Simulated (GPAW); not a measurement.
The system is ZnSe (Stilleite).

```
CELL_PARAMETERS angstrom
0.00000 2.83380 2.83380
2.83380 0.00000 2.83380
2.83380 2.83380 0.00000
ATOMIC_POSITIONS crystal
Se 0.75000 0.75000 0.75000
Zn 0.00000 0.00000 0.00000
```

| Item | Value |
| --- | --- |
| Program | GPAW 26.7.0 |
| Task | relaxation of cell and atoms |
| Functional | RPBE |
| Potentials or basis | the program's PAW data sets (release 1.2.1) made for this functional |
| Cutoff | 600 eV |
| Basis | pw |
| k mesh | 8 × 8 × 8 |
| Occupations | fermi-dirac, width 0.05 eV |
| Spin | no spin polarisation |

At the start: pressure 4.5 GPa; volume 22.76 Å³/atom.

Where does the relaxation end?

Over 4 steps the energy falls by 23.6 meV/atom and the volume is 24.52 Å³/atom (+7.8 %); space group F-43m (No. 216, to 0.05 Å).

Step by step:
| step | energy change (eV) | largest force (eV/Å) | pressure (GPa) | volume (Å³) |
| --- | --- | --- | --- | --- |
| 1 | 0.0000 | 0.0000 | 4.52 | 45.51 |
| 2 | -0.0160 | 0.0000 | 3.58 | 46.14 |
| 3 | -0.0469 | 0.0000 | 0.28 | 48.80 |
| 4 | -0.0471 | 0.0000 | 0.02 | 49.05 |

Final structure:
```
CELL_PARAMETERS angstrom
0.00000 2.90528 2.90528
2.90528 0.00000 2.90528
2.90528 2.90528 0.00000
ATOMIC_POSITIONS crystal
Se 0.75000 0.75000 0.75000
Zn 0.00000 0.00000 0.00000
```

Caveat: the real-space grid changes only in steps as the cell moves.

The RPBE cell relaxation behind this (2 atoms in its input) needed 70 s (wall time) on one thread of Intel Xeon Platinum 8259CL (Skylake/Cascade Lake). The host was shared with other jobs.
